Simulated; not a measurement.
**AgI: two-dimensional strain map**

Level of theory: DFT LDA, scalar-relativistic, plane waves, PAW. The runs took a 420 eV cutoff, a Γ-centred 6×6×4 mesh and Gaussian smearing (0.05 eV). Spin–orbit coupling is left out, which matters for the heavy elements here. No spin polarisation. Energies are free energies at this smearing, counted from the undisturbed cell; pressure is positive in compression.

The starting cell (as given, not relaxed at this level; it stands at -3.7 GPa; this form isn't the usual structure):

```xyz
4
Lattice="4.4714 0.0000 0.0000 0.0000 4.4714 0.0000 0.0000 0.0000 6.6454" Properties=species:S:1:pos:R:3 pbc="T T T"
Ag    0.0000    0.0000    0.0000
Ag    2.2357    2.2357    0.0000
I     0.0000    2.2357    4.7901
I     2.2357    0.0000    1.8553
```

The cell holds layers and no dispersion correction was added, so their binding is poorly described.

The cell is strained by p along both x and y and by q along z, fractional coordinates fixed. Points are written (p, q).

Energy above the undisturbed cell in meV/atom (a dash: not computed):

```
 p \ q  -0.080  -0.040  0.000  0.040  0.080
-0.080    71.3     8.2  -26.6  -37.3  -27.5
-0.040   -18.1       –  -41.2      –    7.3
 0.000   -30.6       –    0.0      –   83.1
 0.080    84.6       –  178.2      –  299.6
```

Pressure in GPa:

```
 p \ q  -0.080  -0.040  0.000  0.040  0.080
-0.080    10.3     6.4    3.3    0.8   -1.2
-0.040     3.6       –   -1.1      –   -4.0
 0.000    -0.7       –   -3.7      –   -5.5
 0.080    -4.9       –   -5.9      –   -6.4
```

Gap on the k-mesh in eV:

```csv
p \ q,-0.080,-0.040,0.000,0.040,0.080
-0.080,1.16,1.16,1.15,1.13,1.10
-0.040,1.19,–,1.19,–,1.15
0.000,1.23,–,1.23,–,1.21
0.080,1.32,–,1.32,–,1.31
```

Time and hardware: 14 of the runs behind this (LDA single point; inputs of 4 atoms) took 4.8 to 7.8 s of wall time each (median 5.8 s), on one thread (processor not recorded). The program was a development build.
